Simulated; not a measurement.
Input deck for the program, then the block of the output on the nuclei.

The cell is a computed structure from the Materials Project (it need not be an observed phase), taken as it stands.

```yaml
crystal:
  lattice:
    - [5.183125, 0.0, 0.0]
    - [0.0, 5.693247, 3.677474]
    - [0.0, -5.693247, 3.677474]
  atoms:
    - { symbol: Na, position: [0.0, 0.457569, 0.457569] }
    - { symbol: Na, position: [0.5, 0.129082, 0.129082] }
    - { symbol: Na, position: [0.5, 0.711457, 0.711457] }
    - { symbol: La, position: [0.0, 0.043251, 0.616878] }
    - { symbol: La, position: [0.0, 0.616878, 0.043251] }
    - { symbol: B, position: [0.5, 0.291857, 0.721561] }
    - { symbol: B, position: [0.0, 0.058006, 0.058006] }
    - { symbol: B, position: [0.5, 0.721561, 0.291857] }
    - { symbol: O, position: [0.0, 0.867726, 0.867726] }
    - { symbol: O, position: [0.0, 0.255419, 0.045157] }
    - { symbol: O, position: [0.5, 0.749734, 0.0997] }
    - { symbol: O, position: [0.266376, 0.382903, 0.700649] }
    - { symbol: O, position: [0.0, 0.045157, 0.255419] }
    - { symbol: O, position: [0.5, 0.0997, 0.749734] }
    - { symbol: O, position: [0.266376, 0.700649, 0.382903] }
    - { symbol: O, position: [0.733624, 0.382903, 0.700649] }
    - { symbol: O, position: [0.733624, 0.700649, 0.382903] }
kpoints:
  mp_grid: { grid: [5, 4, 4] }
scf:
  occupations: { method: fermi_dirac, width: 0.02 }
hamiltonian:
  xc: r2scan
  pseudopotentials: { kind: paw }
output:
  forces: true
  stress: true
  populations: true
  efg:
    quadrupole_moments_barn: { Na: 0.104, La: 0.206, B: 0.04059, O: -0.02558 }
    contact_densities: true
```

```sh
dft run input.yaml --threads 1 --pin off --max-ram 2560MiB --backend cpu --events-out ev --progress --plain --runs-dir out
```

Of the output, the block on the nuclei alone is shown; the set-up, the SCF iterations, energies, forces and stress are cut. One atom of each set with nearly equal values is shown.

```
--- PAW observables at the nuclei: V_zz in 10²¹ V/m², potentials from the cell's mean, atoms counted from 1 ---
  atom   1  Na V_zz =    -1.235180   η = 0.7418   by run symmetry: allowed   C_q = -3.1061 MHz
            electrostatic potential = -981.234649 V   contact ρ = 5892.741810 e/Å³
  atom   2  Na V_zz =    -1.127354   η = 0.2419   by run symmetry: allowed   C_q = -2.8350 MHz
            electrostatic potential = -979.474225 V   contact ρ = 5892.241411 e/Å³
  atom   3  Na V_zz =    -1.164587   η = 0.0451   by run symmetry: allowed   C_q = -2.9286 MHz
            electrostatic potential = -980.970284 V   contact ρ = 5892.495291 e/Å³
  atom   4  La V_zz =   +10.516784   η = 0.5817   by run symmetry: allowed   C_q = +52.3847 MHz
            electrostatic potential = -9870.851477 V   contact ρ = 2245800.653648 e/Å³
  atom   6  B  V_zz =    +2.649472   η = 0.0341   by run symmetry: allowed   C_q = +2.6004 MHz
            electrostatic potential = -323.525866 V   contact ρ = 484.984928 e/Å³
  atom   7  B  V_zz =    +2.536344   η = 0.0831   by run symmetry: allowed   C_q = +2.4893 MHz
            electrostatic potential = -323.148424 V   contact ρ = 485.045784 e/Å³
  atom   9  O  V_zz =    -5.494395   η = 0.7411   by run symmetry: allowed   C_q = +3.3984 MHz
            electrostatic potential = -622.431044 V   contact ρ = 2151.044671 e/Å³
  atom  10  O  V_zz =    -5.349314   η = 0.6655   by run symmetry: allowed   C_q = +3.3087 MHz
            electrostatic potential = -622.532520 V   contact ρ = 2150.893928 e/Å³
  atom  11  O  V_zz =    -4.713907   η = 0.9061   by run symmetry: allowed   C_q = +2.9157 MHz
            electrostatic potential = -622.963410 V   contact ρ = 2150.890332 e/Å³
  atom  12  O  V_zz =    -5.014517   η = 0.7865   by run symmetry: allowed   C_q = +3.1016 MHz
            electrostatic potential = -622.942411 V   contact ρ = 2150.687966 e/Å³
```

The run took 96 s of wall time (96 s of CPU time) and 0.94 GiB at its peak, on 1 thread of Arm Neoverse V2 (aarch64; 8 cores open to the job, memory cap 2.5 GiB, no GPU), a shared host with a load of 0.8 a core.

The largest force is 0.5 eV/Å, so the atoms aren't at the calculated equilibrium and relaxing them would move these values. Without spin–orbit coupling (the program notes it for La) the gradients can shift by some per cent, and by up to a factor of two, as the program warns.
